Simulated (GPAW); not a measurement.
# KI (Fm-3m) in GPAW: further runs, part 2 of 2

GPAW 26.7.0. Earlier steps stand in the parts before.

## 3. Relaxation of cell and atoms, revPBE

The input, run.py:

```python
from ase import Atoms
from ase.filters import FrechetCellFilter
from ase.io import write
from ase.optimize import BFGS
from gpaw import GPAW, PW

atoms = Atoms(['I', 'K'],
              cell=[[0.0, 3.532775, 3.532775],
                    [3.532775, 0.0, 3.532775],
                    [3.532775, 3.532775, 0.0]],
              scaled_positions=[[0.5, 0.5, 0.5],
                                [0.0, 0.0, 0.0]],
              pbc=True)

calc = GPAW(mode=PW(600),
            xc='revPBE',
            kpts={'size': (7, 7, 7), 'gamma': True},
            occupations={'name': 'fermi-dirac', 'width': 0.05},
            nbands=16,
            convergence={'density': 1e-05, 'forces': 0.0001},
            maxiter=150,
            txt='gpaw.txt')
atoms.calc = calc
opt = BFGS(FrechetCellFilter(atoms), trajectory='relax.traj', logfile='-')
done = opt.run(fmax=0.02, steps=60)
calc.write('gs.gpw')
write('result.traj', atoms)
print('Converged:', done)
print('Cell:', atoms.cell.cellpar().round(4))
print('Volume:', round(atoms.get_volume(), 4))
print(atoms.get_scaled_positions().round(5))
```

Potentials or basis: the program's PAW data sets (release 1.2.1) made for this functional, pw.

Command:

```sh
OMP_NUM_THREADS=1 python run.py
```

The run converged. Its results:

```
Free energy                            : -5.4361 eV
Relaxed volume                         : 50.28 Å³/atom
Relaxed cell                           : a = 5.220 Å, b = 5.220 Å, c = 5.220 Å, α = 60.00°, β = 60.00°, γ = 60.00°
Space group after relaxing (to 0.05 Å) : Fm-3m (No. 225)
Energy gained by relaxing              : 26.6 meV/atom
Ionic steps                            : 4
Pressure after relaxing                : 0.0 GPa
Band gap on the k mesh                 : 3.96 eV, direct
```

The path:
```tsv
step	energy change (eV)	largest force (eV/Å)	pressure (GPa)	volume (Å³)
1	0.0000	0.0000	1.52	88.18
2	-0.0072	0.0000	1.39	88.97
3	-0.0523	0.0000	0.17	98.93
4	-0.0533	0.0000	0.02	100.56
```

Final structure:
```
I K
1.0
     0.00000    3.69085    3.69085
     3.69085    0.00000    3.69085
     3.69085    3.69085    0.00000
I K
1 1
Direct
  0.50000 0.50000 0.50000
  0.00000 0.00000 0.00000
```

Levels at points of the mesh, in eV from the valence-band top:
| k point | band 5 | band 6 | band 7 | band 8 | band 9 | band 10 | band 11 | band 12 |
| --- | --- | --- | --- | --- | --- | --- | --- | --- |
| (0.00, 0.00, 0.00) | -10.26 | 0.00 | 0.00 | 0.00 | 3.96 | 6.68 | 6.68 | 6.68 |

Caveat: the real-space grid changes only in steps as the cell moves; spin-orbit coupling is left out, which moves the levels of the heavy elements; an odd mesh through Γ misses points on the zone boundary, where band edges often lie. Zero-point motion and thermal expansion aren't in these numbers.

## 4. Relaxation of cell and atoms, BLYP

The input, run.py:

```python
from ase.filters import FrechetCellFilter
from ase.io import read, write
from ase.optimize import BFGS
from gpaw import GPAW, PW, setup_paths

setup_paths.insert(0, '.')

atoms = read('KI.xyz')

calc = GPAW(mode=PW(600),
            xc='BLYP',
            kpts={'size': (7, 7, 7), 'gamma': True},
            occupations={'name': 'fermi-dirac', 'width': 0.05},
            nbands=16,
            convergence={'density': 1e-05, 'forces': 0.0001},
            eigensolver='davidson',
            maxiter=150,
            txt='gpaw.txt')
atoms.calc = calc
opt = BFGS(FrechetCellFilter(atoms), trajectory='relax.traj', logfile='-')
done = opt.run(fmax=0.02, steps=60)
calc.write('gs.gpw')
write('result.traj', atoms)
print('Converged:', done)
print('Cell:', atoms.cell.cellpar().round(4))
print('Volume:', round(atoms.get_volume(), 4))
print(atoms.get_scaled_positions().round(5))
```

The input, KI.xyz:

```xyz
2
Lattice="0.0000000000 3.5327750000 3.5327750000 3.5327750000 0.0000000000 3.5327750000 3.5327750000 3.5327750000 0.0000000000" Properties=species:S:1:pos:R:3 pbc="T T T"
I      3.5327750000      3.5327750000      3.5327750000
K      0.0000000000      0.0000000000      0.0000000000
```

Potentials or basis: PAW data sets generated in the run's folder for this functional, pw.

Command:

```sh
gpaw-setup -f BLYP I K
OMP_NUM_THREADS=1 python run.py
```

gpaw.txt:

```text
__  _  _
 | _ |_)|_||  |
 |__||  | ||/\| - 26.7.0

Input parameters:
  mode=PW(ecut=600.0),
  convergence={'density': 1e-05, 'forces': 0.0001},
  eigensolver=Davidson(niter=2),
  kpts=MonkhorstPack(size=(7, 7, 7), gamma=True),
  maxiter=150,
  nbands=16,
  occupations=Occupations(name='fermi-dirac', width=0.05),
  xc=XC(name='BLYP')

Diagonalizing LCAO Hamiltonian
Converting LCAO to pw mode

                   I

       K

Atoms  # Å, Bohr magnetons
|   | symbol |        x |        y |        z |    initial magnetic moments |
|---|--------|----------|----------|----------|-----------------------------|
| 0 |      I | 3.532775 | 3.532775 | 3.532775 | ( 0.0000,  0.0000,  0.0000) |
| 1 |      K | 0.000000 | 0.000000 | 0.000000 | ( 0.0000,  0.0000,  0.0000) |

Unit cell  # Å
[... 826 lines left out ...]
|      yes | 3.661032 | 3.661032 | -0.000000 | 5.177481 | 60.000000 |

Number of symmetries: 48
Symmetry operations  # r_c * U_cc + t_c -> r_c
|    | kind |            matrix            |
|----|------|------------------------------|
|  0 |  σ   |  1, 0, 0,  1, 0,-1,  1,-1, 0 |
|  1 |  C2  |  1, 0, 0,  1,-1, 0,  1, 0,-1 |
|  2 |  E   |  1, 0, 0,  0, 1, 0,  0, 0, 1 |
|  3 |  σ   |  1, 0, 0,  0, 0, 1,  0, 1, 0 |
|  4 |  C4  |  1, 0,-1,  1, 0, 0,  1,-1, 0 |
|  5 |  S6  |  1, 0,-1,  1,-1, 0,  1, 0, 0 |
|  6 |  σ   |  1, 0,-1,  0, 1,-1,  0, 0,-1 |
|  7 |  C3  |  1, 0,-1,  0, 0,-1,  0, 1,-1 |
|  8 |  S6  |  1,-1, 0,  1, 0, 0,  1, 0,-1 |
[... 172 lines left out ...]
SCF iterations
|iter     | |      energy | eigst |  dens |force |
|---------|-|-------------|-------|-------|------|
|iter:   1| |   -5.247267 |       |       |      |
|iter:   2| |   -5.244870 | -3.88 | -1.88 |      |
|iter:   3| |   -5.232698 | -2.79 | -1.90 |      |
|iter:   4| |   -5.231905 | -4.69 | -2.40 |      |
|iter:   5| |   -5.231860c| -4.88 | -2.95 |      |
|iter:   6| |   -5.231858c| -5.96 | -3.75 |      |
|iter:   7| |   -5.231858c| -6.76 | -4.46 |      |
|iter:   8| |   -5.231858c| -7.57c| -4.79 |      |
|iter:   9| |   -5.231858c| -8.27c| -5.47c|      |
|iter:  10| |   -5.231858c| -9.19c| -6.03c|-23.10c|

Converged in 10 steps
Energy contributions relative to reference atoms: (reference = -209947.292273)
[... 41 lines left out ...]
Stress tensor  # eV/Ang^3
|         x |         y |         z |
|-----------|-----------|-----------|
| -0.000108 |  0.000000 | -0.000000 |
|  0.000000 | -0.000108 |  0.000000 |
| -0.000000 |  0.000000 | -0.000108 |

Forces  # eV/Ang
|        x |        y |       z |
|----------|----------|---------|
| -0.00000 | -0.00000 | 0.00000 |  # I    0
|  0.00000 |  0.00000 | 0.00000 |  # K    1

# Writing to gs.gpw (mode='')
```

stdout:

```text
Step          Energy          fmax
BFGS:    0       -5.194054        0.359983
BFGS:    1       -5.199428        0.330718
BFGS:    2       -5.231235        0.040297
BFGS:    3       -5.231858        0.005323
Converged: True
Cell: [ 5.1775  5.1775  5.1775 60.     60.     60.    ]
Volume: 98.1388
[[0.5 0.5 0.5]
 [0.  0.  0. ]]
```

What came out:

```yaml
Free_energy: -5.2319 eV
Relaxed_volume: 49.07 Å³/atom
Relaxed_cell: a = 5.177 Å, b = 5.177 Å, c = 5.177 Å, α = 60.00°, β = 60.00°, γ = 60.00°
Space_group_after_relaxing_to_0.05_Å: Fm-3m (No. 225)
Energy_gained_by_relaxing: 18.9 meV/atom
Ionic_steps: 4
Pressure_after_relaxing: 0.0 GPa
Band_gap_on_the_k_mesh: 3.75 eV, direct
```

The path:
| step | energy change (eV) | largest force (eV/Å) | pressure (GPa) | volume (Å³) |
| --- | --- | --- | --- | --- |
| 1 | 0.0000 | 0.0000 | 1.31 | 88.18 |
| 2 | -0.0054 | 0.0000 | 1.19 | 88.86 |
| 3 | -0.0372 | 0.0000 | 0.13 | 96.96 |
| 4 | -0.0378 | 0.0000 | 0.02 | 98.14 |

Final structure:
```
I K
1.0
     0.00000    3.66103    3.66103
     3.66103    0.00000    3.66103
     3.66103    3.66103    0.00000
I K
1 1
Cartesian
  3.6610 3.6610 3.6610
  0.0000 0.0000 0.0000
```

Caveat: the real-space grid changes only in steps as the cell moves; spin-orbit coupling is left out, which moves the levels of the heavy elements; an odd mesh through Γ misses points on the zone boundary, where band edges often lie.

## 5. Overview

```csv
level,potentials or basis,eigensolver,gap on the mesh (eV),pressure (GPa),relaxed volume (Å³/atom)
RPBE,"the program's PAW data sets (release 1.2.1) made for this functional, pw",-,3.96,0.0,50.96
revPBE,"the program's PAW data sets (release 1.2.1) made for this functional, pw",-,3.96,0.0,50.28
BLYP,"PAW data sets generated in the run's folder for this functional, pw",davidson,3.75,0.0,49.07
```

Alike in all rows: task relaxation of cell and atoms; no spin polarisation; cell relaxed; k mesh 7 × 7 × 7; cutoff (eV) 600; smearing fermi-dirac 0.05 eV.

Caveats: the real-space grid changes only in steps as the cell moves; spin-orbit coupling is left out, which moves the levels of the heavy elements; an odd mesh through Γ misses points on the zone boundary, where band edges often lie; the volume moved by over 15 % at a fixed basis, so the end points are rough (some runs).

Total energies depend on the potentials used, so only differences within one code and one set of settings carry meaning.
